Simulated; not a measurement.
# NiPt3: do energies and stresses tell the same story?

Computed with DFT r2SCAN, scalar-relativistic, plane waves, PAW.

Plane waves to 500 eV, a k mesh through Γ of 12×12×12 on the computed 4-atom cell and Gaussian smearing (0.10 eV); collinear spin from starting moments 1.13 0.25 0.25 0.25 μB.

Relaxed cell: Pm-3m, a = 3.852 Å, b = 3.852 Å, c = 3.852 Å, α = 90.00°, β = 90.00°, γ = 90.00°, 4 atoms in the primitive cell. Whether it is the stable form of this composition wasn't checked.

Energies at zero smearing and pressures from the stress tensor, at volumes with shape and atoms relaxed:
```json
{"V (Å³/atom)": "12.571", "E − E(first) (meV/atom)": "0.00", "P (GPa)": "44.21"}
{"V (Å³/atom)": "13.000", "E − E(first) (meV/atom)": "-98.15", "P (GPa)": "29.80"}
{"V (Å³/atom)": "13.428", "E − E(first) (meV/atom)": "-161.15", "P (GPa)": "17.86"}
{"V (Å³/atom)": "13.857", "E − E(first) (meV/atom)": "-194.97", "P (GPa)": "8.03"}
{"V (Å³/atom)": "14.286", "E − E(first) (meV/atom)": "-205.20", "P (GPa)": "0.00"}
{"V (Å³/atom)": "14.714", "E − E(first) (meV/atom)": "-195.93", "P (GPa)": "-6.73"}
{"V (Å³/atom)": "15.143", "E − E(first) (meV/atom)": "-170.26", "P (GPa)": "-12.32"}
{"V (Å³/atom)": "15.714", "E − E(first) (meV/atom)": "-115.30", "P (GPa)": "-18.28"}
```

Q: Check P = −dE/dV between neighbouring volumes, and get the bulk modulus from the pressures alone.

A: With 1 eV/Å³ = 160.2 GPa:
```tsv
middle V (Å³/atom)	−ΔE/ΔV (GPa)	mean P (GPa)
12.786	36.691	37.002
13.214	23.555	23.828
13.643	12.643	12.946
14.071	3.823	4.015
14.500	-3.464	-3.368
14.928	-9.598	-9.528
15.428	-15.410	-15.305
```

The two differ by 0.31 GPa at most. The mean of two end pressures misses the average over a step by about ΔV² P″/12, up to 0.24 GPa here; with that taken off 0.17 GPa remains. The stress is the derivative of the free energy, not of the energy at zero smearing, and with free energies 0.03 GPa remains. The largest site moment goes from 0.73 to 1.16 μB along the series, which bends P(V). Around V = 14.286 Å³/atom, the two neighbours give B = −V ΔP/ΔV = 14.286 × 14.77 / 0.857 = 246.1 GPa, against B0 = 245.3 GPa from the Birch–Murnaghan fit of the energies.

The state reached may not be the lowest one. Spin-orbit coupling is left out, which matters for the bands of heavy elements.

Only this magnetic start was tried.

Wall time of the runs with 4 atoms in the input, where recorded: r2SCAN single point (7 runs), 2.4 to 3.9 min each; r2SCAN cell relaxation, 6.5 min. They ran on one thread of Arm Neoverse V2 or Intel Xeon Platinum 8375C (Ice Lake). Launch command: `dft run input.yaml --threads 1 --pin off --max-ram 2560MiB --backend cpu --events-out ev --progress --plain --runs-dir out`. The times give a sense of scale, and aren't a controlled comparison. The hosts were shared, so the times are rough. The program was a development build.
